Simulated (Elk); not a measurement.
# Au in Elk: single point with PBE

Aim: the single point of Au with PBE.

Everything below comes from runs of Elk 11.2.3 (patched build). Logs are shortened: lines on timing, memory, paths and dates and some standing lists are left out, and cuts for length are marked.

### 1 The cell of the first run

The cell holds a slab with vacuum, 5 atoms: a = 2.823 Å, b = 2.920 Å, c = 24.786 Å, α = 90.00°, β = 90.00°, γ = 118.91°.

### 2 Single point, PBE (the (0 0 1) slab of Au, cut from the database cell, not relaxed)

The input, elk.in:

```
tasks
  0
  33
  43
  53

xctype
  20

rgkmax
  8.0

gmaxvr
  14.0

lmaxapw
  9

lmaxo
  8

nrmtscf
  1.5

nempty
  8

epspot
  1e-06

epsengy
  1e-05

maxscl
  120

stype
  3

swidth
  0.001837466

tforce
  .true.

plot3d
  0 0 0
  1 0 0
  0 1 0
  0 0 1
  11 11 89

tshift
  .false.

sppath
  './'

avec
  5.33397862161 0.00000000000 0.00000000000
  -2.66698931081 4.83001341014 0.00000000000
  0.00000000000 0.00000000000 46.83939275787

atoms
  1
  'Au.in'
  5
  0.6653279700 0.3306559400 0.3025860307   0.000 0.000 0.000
  0.3346720300 0.6693440600 0.4012930153   0.000 0.000 0.000
  0.6653279700 0.3306559400 0.5000000000   0.000 0.000 0.000
  0.3346720300 0.6693440600 0.5987069847   0.000 0.000 0.000
  0.6653279700 0.3306559400 0.6974139693   0.000 0.000 0.000

ngridk
  8 8 1
```

The input, Au.in:

```
 'Au'                                       : spsymb
 'gold'                                     : spname
  -79.0000                                  : spzn
   359048.0562                              : spmass
  0.225018E-06    2.5000    44.0868    700    : rminsp, rmt, rmaxsp, nrmt
  22                                        : nstsp
   1   0   1   2.00000  T                   : nsp, lsp, ksp, occsp, spcore
   2   0   1   2.00000  T
   2   1   1   2.00000  T
   2   1   2   4.00000  T
   3   0   1   2.00000  T
   3   1   1   2.00000  T
   3   1   2   4.00000  T
   3   2   2   4.00000  T
   3   2   3   6.00000  T
   4   0   1   2.00000  T
   4   1   1   2.00000  T
   4   1   2   4.00000  T
   4   2   2   4.00000  T
   4   2   3   6.00000  T
   4   3   3   6.00000  F
   4   3   4   8.00000  F
   5   0   1   2.00000  T
   5   1   1   2.00000  F
   5   1   2   4.00000  F
   5   2   2   4.00000  F
   5   2   3   6.00000  F
   6   0   1   1.00000  F
   1                                        : apword
    0.1500   0  F                           : apwe0, apwdm, apwve
   0                                        : nlx
   7                                        : nlorb
   0   2                                    : lorbl, lorbord
    0.1500   0  F                           : lorbe0, lorbdm, lorbve
    0.1500   1  F
   1   2                                    : lorbl, lorbord
    0.1500   0  F                           : lorbe0, lorbdm, lorbve
    0.1500   1  F
   2   2                                    : lorbl, lorbord
    0.1500   0  F                           : lorbe0, lorbdm, lorbve
    0.1500   1  F
   3   2                                    : lorbl, lorbord
    0.1500   0  F                           : lorbe0, lorbdm, lorbve
    0.1500   1  F
   3   2                                    : lorbl, lorbord
    0.1500   0  F                           : lorbe0, lorbdm, lorbve
   -2.9275   0  T
   1   2                                    : lorbl, lorbord
    0.1500   0  F                           : lorbe0, lorbdm, lorbve
   -2.0422   0  T
   2   2                                    : lorbl, lorbord
    0.1500   0  F                           : lorbe0, lorbdm, lorbve
   -0.2406   0  T
```

Potentials or basis: APW+lo.

Launch:

```sh
> OMP_NUM_THREADS=8 elk
```

INFO.OUT:

```text
┌─────────────────────────┐
│ Elk code version 11.2.3 │
└─────────────────────────┘

All units are atomic (Hartree, Bohr, etc.)

┌─────────────────────────────────────────────────┐
│ Ground-state run starting from atomic densities │
└─────────────────────────────────────────────────┘

Lattice vectors :
   5.333978622       0.000000000       0.000000000
  -2.666989311       4.830013410       0.000000000
   0.000000000       0.000000000       46.83939276

Reciprocal lattice vectors :
   1.177954723      0.6504314557      -0.000000000
   0.000000000       1.300862911       0.000000000
   0.000000000      -0.000000000      0.1341431846

Unit cell volume      :    1206.732094
Brillouin zone volume :   0.2055553297

Muffin-tin inner radius fraction :   0.1000000000E-01

Nuclei treated as point charges

Species : 1 (Au)
 parameters loaded from : Au.in
 name : gold
 nuclear charge    :   -79.00000000
 electronic charge :    79.00000000
 atomic mass :    359048.0562
 muffin-tin radius :    2.500000000
 number of radial points in muffin-tin :   1049
 inner part over the whole radius :   0.9878846221E-02
 number on inner part of muffin-tin    :    758
 approximate nuclear radius :   0.1033733540E-03
 number of mesh points to nuclear radius :    413
 atomic positions (lattice), magnetic fields (Cartesian) :
  1 :   0.66532797  0.33065594  0.30258603    0.00000000  0.00000000  0.00000000
  2 :   0.33467203  0.66934406  0.40129302    0.00000000  0.00000000  0.00000000
  3 :   0.66532797  0.33065594  0.50000000    0.00000000  0.00000000  0.00000000
  4 :   0.33467203  0.66934406  0.59870698    0.00000000  0.00000000  0.00000000
  5 :   0.66532797  0.33065594  0.69741397    0.00000000  0.00000000  0.00000000

Total number of atoms per unit cell :    5
Total muffin-tin volume :    327.2492347
 ratio of muffin-tin to unit cell volume :   0.2711863191

Spin treatment :
 spin-unpolarised

Number of Bravais lattice symmetries :    8
Number of crystal symmetries         :    4
Crystal has no inversion symmetry
Complex Hermitian eigensolver will be used

k-point grid :      8     8     1
k-point offset :    0.000000000       0.000000000       0.000000000
k-point set is reduced with full crystal symmetry group
Total number of k-points :       36

Muffin-tin radius times maximum |G+k| :    8.000000000
 using average radius
Maximum |G+k| for APW functions       :    3.200000000
Maximum (1/2)|G+k|²                   :    5.120000000
Maximum |G| for potential and density :    14.00000000
Constant for pseudocharge density :    9
 order of it for each species :   16
 order of it for pair densities of each species (exact exchange by exxq0 0: 18) :   13
Radial integration step length :    1

G-vector grid sizes :     24    25   210
Number of G-vectors :    55915

Maximum angular momentum used for
 APW functions            :    9
 outer part of muffin-tin :    8
 inner part of muffin-tin :    2

Total nuclear charge    :   -395.0000000
Total core charge       :    240.0000000
Total valence charge    :    155.0000000
Total excess charge     :    0.000000000
Total electronic charge :    395.0000000

Effective Wigner radius, rₛ :   0.9001365284

Number of empty states         :     40
Total number of valence states :    118
Total number of core states    :    240

Third-order local-orbitals added for an l without core states : T
Total number of local-orbitals :    190

Exchange-correlation functional :     20     0     0
 Perdew-Burke-Ernzerhof, Phys. Rev. Lett. 77, 3865 (1996)
 gradient requirement :    1
 generalised gradient approximation (GGA)
[... 18 lines left out ...]

Energies :
 Fermi                       :    -0.69368202149505E-02
 sum of occupied eigenvalues :     -58684.438861177
 electron kinetic            :      109409.40042747
 core electron kinetic       :      105020.20221619
 Coulomb                     :     -202823.05398151
 Coulomb potential           :     -165782.23687354
 nuclear-nuclear             :      30434.755403178
 electron-nuclear            :     -300838.62913991
 Madelung                    :     -119931.93554474
 xc potential                :     -2311.6024151046
 exchange                    :     -1801.4511486025
 correlation                 :     -24.297209603332
 electron entropic           :    -0.10607862370298E-02
 total energy                :     -95239.402973032

Density of states at Fermi energy :    101.3713916
 (states/Hartree/unit cell)

Estimated indirect band gap :   0.8494230682E-03
 from k-point 21 to k-point 29
Estimated direct band gap   :   0.7249709381E-02
 at k-point 23

Charges :
 core                        :    240.0000000
 valence                     :    155.0000000
 interstitial                :    9.150197111
 muffin-tins (core leakage)
  species : 1 (Au)
   atom 1                    :    77.14889096     (  0.5266475895E-03)
   atom 2                    :    77.17636589     (  0.5315079902E-03)
   atom 3                    :    77.19928919     (  0.5315120121E-03)
   atom 4                    :    77.17636589     (  0.5315079902E-03)
   atom 5                    :    77.14889096     (  0.5266475895E-03)
 total in muffin-tins        :    385.8498029
 total calculated charge     :    394.9968179
 total charge                :    395.0000000
 error                       :   0.3182092196E-02

┌─────────────────┐
│ Loop number : 2 │
└─────────────────┘

Energies :
 Fermi                       :    -0.71912406087101E-02
 sum of occupied eigenvalues :     -58685.123730789
 electron kinetic            :      109409.23362224
 core electron kinetic       :      105019.72218568
 Coulomb                     :     -202824.02676212
 Coulomb potential           :     -165778.35499445
 nuclear-nuclear             :      30434.755403178
 electron-nuclear            :     -300844.47758888
 Madelung                    :     -119934.84926489
 xc potential                :     -2316.0023585812
 exchange                    :     -1801.5040995498
 correlation                 :     -24.297543638254
 electron entropic           :    -0.10523418932506E-02
 total energy                :     -95240.595835406

Density of states at Fermi energy :    100.2150839
 (states/Hartree/unit cell)

Estimated indirect band gap :   0.2607262455E-02
 from k-point 18 to k-point 5
Estimated direct band gap   :   0.7527565511E-02
 at k-point 23

Charges :
 core                        :    240.0000000
 valence                     :    155.0000000
 interstitial                :    9.123139207
 muffin-tins (core leakage)
  species : 1 (Au)
   atom 1                    :    77.15085415     (  0.5256742658E-03)
   atom 2                    :    77.18377729     (  0.5304577797E-03)
   atom 3                    :    77.20759791     (  0.5304927213E-03)
   atom 4                    :    77.18377729     (  0.5304577797E-03)
   atom 5                    :    77.15085415     (  0.5256742658E-03)
 total in muffin-tins        :    385.8768608
 total calculated charge     :    394.9968229
 total charge                :    395.0000000
 error                       :   0.3177136530E-02

RMS change in Kohn-Sham potential (target) :   0.2634622193     (  0.1000000000E-05)
Absolute change in total energy (target)   :    1.192862374     (  0.1000000000E-04)

[... 20 loops left out; their totals and residuals stand in TOTENERGY.OUT and RMSDVS.OUT ...]

┌──────────────────┐
│ Loop number : 23 │
└──────────────────┘

Energies :
 Fermi                       :     0.70559361109644E-01
 sum of occupied eigenvalues :     -58671.998186036
 electron kinetic            :      109438.92422670
 core electron kinetic       :      105020.84938241
 Coulomb                     :     -202850.91351865
 Coulomb potential           :     -165719.12217555
 nuclear-nuclear             :      30434.755403178
 electron-nuclear            :     -300958.08352355
 Madelung                    :     -119991.35243088
 xc potential                :     -2391.8002371884
 exchange                    :     -1803.2465051724
 correlation                 :     -24.303702907556
 electron entropic           :    -0.82615798403270E-03
 total energy                :     -95239.540326193

Density of states at Fermi energy :    75.89668426
 (states/Hartree/unit cell)

Estimated indirect band gap :   0.2161819506E-02
 from k-point 33 to k-point 14
Estimated direct band gap   :   0.1082535286E-01
 at k-point 23

Charges :
 core                        :    240.0000000
 valence                     :    155.0000000
 interstitial                :    8.095919054
 muffin-tins (core leakage)
  species : 1 (Au)
   atom 1                    :    77.35050679     (  0.4898169557E-03)
   atom 2                    :    77.40006121     (  0.4919013590E-03)
   atom 3                    :    77.40294495     (  0.4918917029E-03)
   atom 4                    :    77.40006121     (  0.4919013590E-03)
   atom 5                    :    77.35050679     (  0.4898169557E-03)
 total in muffin-tins        :    386.9040809
 total calculated charge     :    394.9970156
 total charge                :    395.0000000
 error                       :   0.2984387137E-02

RMS change in Kohn-Sham potential (target) :   0.1298028397E-07 (  0.1000000000E-05)
Absolute change in total energy (target)   :   0.5704772775E-05 (  0.1000000000E-04)

Convergence targets achieved

┌──────────────────┐
│ Loop number : 24 │
└──────────────────┘

Energies :
 Fermi                       :     0.70559356945287E-01
 sum of occupied eigenvalues :     -58671.998187617
 electron kinetic            :      109438.92422478
 core electron kinetic       :      105020.84938124
 Coulomb                     :     -202850.91351864
 Coulomb potential           :     -165719.12217093
 nuclear-nuclear             :      30434.755403178
 electron-nuclear            :     -300958.08352814
 Madelung                    :     -119991.35243317
 xc potential                :     -2391.8002414730
 exchange                    :     -1803.2465051739
 correlation                 :     -24.303702907925
 electron entropic           :    -0.82615799431476E-03
 total energy                :     -95239.540328094

Density of states at Fermi energy :    75.89668593
 (states/Hartree/unit cell)

Estimated indirect band gap :   0.2161819664E-02
 from k-point 33 to k-point 14
Estimated direct band gap   :   0.1082535392E-01
 at k-point 23

Charges :
 core                        :    240.0000000
 valence                     :    155.0000000
 interstitial                :    8.095919057
 muffin-tins (core leakage)
  species : 1 (Au)
   atom 1                    :    77.35050678     (  0.4898169561E-03)
   atom 2                    :    77.40006121     (  0.4919013598E-03)
   atom 3                    :    77.40294496     (  0.4918917028E-03)
   atom 4                    :    77.40006121     (  0.4919013598E-03)
   atom 5                    :    77.35050678     (  0.4898169561E-03)
 total in muffin-tins        :    386.9040809
 total calculated charge     :    394.9970156
 total charge                :    395.0000000
 error                       :   0.2984387084E-02

┌──────────────────────────────┐
│ Self-consistent loop stopped │
└──────────────────────────────┘

Warning : core states of species 1 leak from the muffin-tin :   0.4919013598E-03

Wrote STATE.OUT

Warning : forces can be off the total's slope at a low rgkmax or by a GGA

Forces :
 species :    1 (Au)
  atom :    1
   Hellmann-Feynman          :    -0.00000000    0.02776667    0.44803787
   IBS                       :     0.00000000   -0.02789372   -0.45241608
   total force               :     0.00000000   -0.00012705   -0.00437821
   total magnitude           :     0.00438006
  atom :    2
   Hellmann-Feynman          :     0.00000000   -0.02605375    0.06192838
   IBS                       :    -0.00000000    0.02617696   -0.05827233
   total force               :    -0.00000000    0.00012321    0.00365605
   total magnitude           :     0.00365812
  atom :    3
   Hellmann-Feynman          :    -0.00000000    0.07114859    0.00000000
   IBS                       :     0.00000000   -0.07114090    0.00000000
   total force               :    -0.00000000    0.00000769    0.00000000
   total magnitude           :     0.00000769
  atom :    4
   Hellmann-Feynman          :     0.00000000   -0.02605375   -0.06192838
   IBS                       :    -0.00000000    0.02617696    0.05827233
   total force               :    -0.00000000    0.00012321   -0.00365605
   total magnitude           :     0.00365812
  atom :    5
   Hellmann-Feynman          :    -0.00000000    0.02776667   -0.44803787
   IBS                       :     0.00000000   -0.02789372    0.45241608
   total force               :     0.00000000   -0.00012705    0.00437821
   total magnitude           :     0.00438006
```

Wall time 3.2 min (8 threads of Arm Neoverse V2, shared host); peak memory 0.66 GiB.

What came out:

- Free energy: -2591599.9178 eV
- Largest force: 0.225 eV/Å
- Band gap on the k mesh: none (metal or under the smearing width)
- Work function: 5.32 eV
- Density of states at the Fermi level: 2.79 states/eV per cell

Forces in eV/Å, atoms in the order of the input:
```
Au   0.000 -0.007 -0.225
Au   0.000  0.006  0.188
Au   0.000  0.000  0.000
Au   0.000  0.006 -0.188
Au   0.000 -0.007  0.225
```

Levels at points of the mesh, in eV from the Fermi level:
| k point | band 75 | band 76 | band 77 | band 78 | band 79 | band 80 | band 81 | band 82 |
| --- | --- | --- | --- | --- | --- | --- | --- | --- |
| (0.00, 0.00, 0.00) | -2.43 | -2.28 | -2.22 | -2.18 | -2.15 | -1.09 | -0.13 | 3.99 |
| (0.50, 0.00, 0.00) | -1.54 | 0.31 | 0.36 | 0.94 | 1.48 | 1.64 | 3.83 | 4.06 |
| (0.00, 0.50, 0.00) | -1.62 | 0.04 | 0.05 | 0.59 | 1.06 | 1.19 | 3.24 | 3.48 |

Caveat: levels beside a vacuum are less certain in this program; with lmaxo under 10 this program's forces and energies of distorted or low-symmetry cells aren't converged; forces at this basis size can be off by some per cent; some core charge leaks from the spheres.
